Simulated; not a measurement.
Ti3Sn under changes of volume

One of the cells (17.958 Å³/atom); the others are scaled copies at fixed shape and fractional positions:

```
Sn Ti
1.0
     4.15693    0.00000    0.00000
     0.00000    4.15693    0.00000
     0.00000    0.00000    4.15693
Sn Ti
1 3
Direct
  0.00000 0.00000 0.00000
  0.00000 0.50000 0.50000
  0.50000 0.00000 0.50000
  0.50000 0.50000 0.00000
```

Measurements of this composition are mostly on another form, of space group No. 194.

```yaml
Program: an electronic-structure code
Functional: r2SCAN
Potentials_or_basis: built-in PAW
Cutoff: "500 eV (not typed: the program's choice for these potentials)"
k_mesh: 7 × 7 × 7
Occupations: fermi-dirac, width 0.05 eV
Spin: no spin polarisation
```

```tsv
volume (Å³/atom)	energy over the lowest point (meV/atom)	pressure (GPa)
16.881	?	?
17.240	10.57	5.1
17.599	2.27	2.3
17.958	0.00	-0.2
18.317	3.16	-2.5
18.676	11.26	-4.6
19.035	23.77	-6.5
```

Question: What does the run at 16.881 Å³/atom give?

Answer: Energy over the lowest point 25.51 meV/atom; pressure 8.2 GPa.

Worked out: A Birch-Murnaghan fit of order 3 (a polynomial in V^(-2/3)) to the other rows has its minimum at 17.92 Å³/atom with B0 = V·E''(V) = 122 GPa and B' = 4.1. It gives 25.56 meV/atom at 16.881 Å³/atom, against the run's 25.51, and -dE/dV = 8.3 GPa, against 8.2.

Energies are extrapolated to zero smearing.

Caveats: the PAW data sets come from PBE, with cores solved anew for the run's functional, which leaves a small shift of forces and pressure.

Cost: 7 timed runs behind this (r2SCAN single point; inputs of 4 atoms) took 3 to 6 s of wall time each (median 4.1 s), on 2 threads of AMD EPYC 7R43 (Zen 3). Launch command: `dft run input.yaml --threads 2 --pin off --max-ram 5632MiB --backend cpu --events-out ev --progress --plain --runs-dir out`. The hosts were shared, so the times are rough. The program was a development build.
